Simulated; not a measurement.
## MnO2: the effect of functional

Crystal: MnO2.

```xyz
3
Lattice="2.8942 0.0000 0.0000 -1.4471 2.5064 0.0000 0.0000 0.0000 4.6619" Properties=species:S:1:pos:R:3 pbc="T T T"
Mn    0.0000    0.0000    2.3310
O     0.0000    1.6709    3.2927
O     1.4471    0.8355    1.3692
```

Measurements of this composition are mostly on another form, of space group No. 136.

The cell isn't the ideal one: volume scaled by 1.04.

Alike in all runs:

| Quantity | Value |
| --- | --- |
| Program | unnamed code |
| Task | single point |
| Potentials or basis | all-electron LAPW, scalar-relativistic |
| Basis error allowed | 0.002 eV/atom |
| k mesh | 11 × 11 × 6 |
| Occupations | fermi-dirac, width 0.05 eV |
| Spin | collinear spin, ferromagnetic start |
| Starting moments | [4.0, 0.0, 0.0] μB |

```csv
functional,cutoff,gap on the mesh (eV),pressure (GPa),largest force (eV/Å)
LDA,406 eV (chosen from the basis error),?,?,?
PBEsol,406 eV (chosen from the basis error),0.89,-9.1,0.68
r2SCAN,407 eV (chosen from the basis error),2.07,-8.2,0.63
```

Question: What does the run with functional LDA give?

Answer: gap on the mesh 0.59 eV; pressure -15.2 GPa; largest force 1.04 eV/Å.

Caveats: an odd mesh through Γ misses points on the zone boundary, where band edges often lie; a cell with one magnetic atom can't hold antiferromagnetic order, which such compounds often take; forces of over 1 eV/Å show positions far from the minimum, so gaps and moduli don't describe the material at rest (some runs).

Runs at the PBE level aren't shown here.

Wall times with 3 atoms in the input: PBEsol single point, 39 s; LDA single point, 41 s; r2SCAN single point, 58 s. They ran on 4 threads of Intel Xeon at 2.5 GHz (Skylake/Cascade Lake). Launch command: `dft run input.yaml --threads 4 --pin off --max-ram 12288MiB --backend cpu --events-out ev --progress --plain --runs-dir out`. This isn't a like-for-like benchmark. The hosts were shared, and the program was a development build.
